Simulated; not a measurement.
This session for a convergence test of the plane-wave cutoff of AlAs, space group Fm-3m with the program's Python interface holds a mistake.

Typed at the interpreter:
```pycon
>>> import warnings
>>> import dft as az
>>> warnings.simplefilter("ignore", az.DeckWarning)
>>> cell = (
...     az.Lattice.of((0.0, 2.64846, 2.64846), (2.64846, 0.0, 2.64846), (2.64846, 2.64846, 0.0))
...     .atom("Al", (0.5, 0.5, 0.5))
...     .atom("As", (0.0, 0.0, 0.0))
... )
>>> cell.resolved().tree()["lattice"]
((0.0, 2.64846, 2.64846), (2.64846, 0.0, 2.64846), (2.64846, 2.64846, 0.0))
>>> calc = (
...     cell.calculation()
...     .functional(az.Functional.PBESOL)
...     .occupations(az.OccupationsMethod.FIXED)
...     .kpoints(6)
...     .band_table()
... )
>>> rows = []
>>> for value in [300, 400, 500, 600]:
...     summary = calc.basis(value).run(threads=1).report
...     rows.append((value, summary["free_energy_ev"] / len(summary["lattice"]["sites"]), summary["n_iterations"], summary["gap_by_band_count_ev"], summary["n_pw"]))
...
RunWarning: iter 1: σ=0 fill of 9 bands saw a band overlap (occupied 9.5504 eV > unoccupied 7.1775 eV) — on an unconverged iterate often a transient of an unconverged empty band; one that stands at the close is told there (band_overlap_at_count); if the run [...]
RunWarning: the bands overlap at the fill by count (9 filled at each k-point of a channel): the highest filled level, 9.600533 eV at k-index 8, stands 2.4891 eV over the lowest empty one, 7.111392 eV at k-index 12, so that a fill of the lowest levels lies [...]
>>> print(" cutoff (eV)   F/atom (eV)    iterations  gap by band count (eV)   plane waves")
 cutoff (eV)   F/atom (eV)    iterations  gap by band count (eV)   plane waves
>>> for row in rows:
...     print(f"{str(row[0]):>12s}  {row[1]:12.5f}  {row[2]:12d}  {row[3]:22.3f}  {row[4]:12d}")
...
         300   -2668.86043             6                  -2.489           411
         400   -2668.90565             6                  -2.482           645
         500   -2668.90650             6                  -2.481           941
         600   -2668.90665             6                  -2.482          1243
>>> for row in rows[:-1]:
...     shift = 1000 * (row[1] - rows[-1][1])
...     print(f"{row[0]}: {shift:+.2f} meV/atom" + ("  (within 2 meV)" if abs(shift) < 2 else ""))
...
300: +46.22 meV/atom
400: +1.00 meV/atom  (within 2 meV)
500: +0.15 meV/atom  (within 2 meV)
```

The session ran to its end, but the result can't be trusted. Why?

The fault: fixed occupations, though the bands overlap at this level of theory. The change:

```diff
--- before
+++ after
@@
 import dft as az
+
+SMEARING = "fermi_dirac"
+SIGMA = 0.1
 
@@
     .functional(az.Functional.PBESOL)
-    .occupations(az.OccupationsMethod.FIXED)
+    .occupations(SMEARING, width=SIGMA)
     .kpoints(6)
-    .band_table()
 )
@@
     summary = calc.basis(value).run(threads=1).report
-    rows.append((value, summary["free_energy_ev"] / len(summary["lattice"]["sites"]), summary["n_iterations"], summary["gap_by_band_count_ev"], summary["n_pw"]))
+    rows.append((value, summary["free_energy_ev"] / len(summary["lattice"]["sites"]), summary["n_iterations"], summary["n_pw"]))
 
-print(" cutoff (eV)   F/atom (eV)    iterations  gap by band count (eV)   plane waves")
+print(" cutoff (eV)   F/atom (eV)    iterations   plane waves")
 for row in rows:
-    print(f"{str(row[0]):>12s}  {row[1]:12.5f}  {row[2]:12d}  {row[3]:22.3f}  {row[4]:12d}")
+    print(f"{str(row[0]):>12s}  {row[1]:12.5f}  {row[2]:12d}  {row[3]:12d}")
```

At the Python prompt:
```pycon
[earlier lines as before]
>>> SMEARING = "fermi_dirac"
>>> SIGMA = 0.1
>>> warnings.simplefilter("ignore", az.DeckWarning)
>>> cell = (
...     az.Lattice.of((0.0, 2.64846, 2.64846), (2.64846, 0.0, 2.64846), (2.64846, 2.64846, 0.0))
...     .atom("Al", (0.5, 0.5, 0.5))
...     .atom("As", (0.0, 0.0, 0.0))
... )
>>> cell.resolved().tree()["lattice"]
((0.0, 2.64846, 2.64846), (2.64846, 0.0, 2.64846), (2.64846, 2.64846, 0.0))
>>> calc = (
...     cell.calculation()
...     .functional(az.Functional.PBESOL)
...     .occupations(SMEARING, width=SIGMA)
...     .kpoints(6)
... )
>>> rows = []
>>> for value in [300, 400, 500, 600]:
...     summary = calc.basis(value).run(threads=1).report
...     rows.append((value, summary["free_energy_ev"] / len(summary["lattice"]["sites"]), summary["n_iterations"], summary["n_pw"]))
...
>>> print(" cutoff (eV)   F/atom (eV)    iterations   plane waves")
 cutoff (eV)   F/atom (eV)    iterations   plane waves
>>> for row in rows:
...     print(f"{str(row[0]):>12s}  {row[1]:12.5f}  {row[2]:12d}  {row[3]:12d}")
...
         300   -2668.97479             6           411
         400   -2669.01977             6           645
         500   -2669.02060             6           941
         600   -2669.02076             6          1243
>>> for row in rows[:-1]:
...     shift = 1000 * (row[1] - rows[-1][1])
...     print(f"{row[0]}: {shift:+.2f} meV/atom" + ("  (within 2 meV)" if abs(shift) < 2 else ""))
...
300: +45.98 meV/atom
400: +0.99 meV/atom  (within 2 meV)
500: +0.16 meV/atom  (within 2 meV)
```

For a metal this k-point mesh is coarse: on a finer one energies can move by several to tens of meV an atom and pressures by half a GPa or more, differences at one mesh by less. This cell is a computed structure, which may not be the phase found in nature. Shifts are counted from the last row, which is itself no proven limit. The script silences the warnings on its input, which a real study should read. It ran for 4.4 s on 1 thread of Arm Neoverse N1 (shared host), peak memory 0.34 GiB.
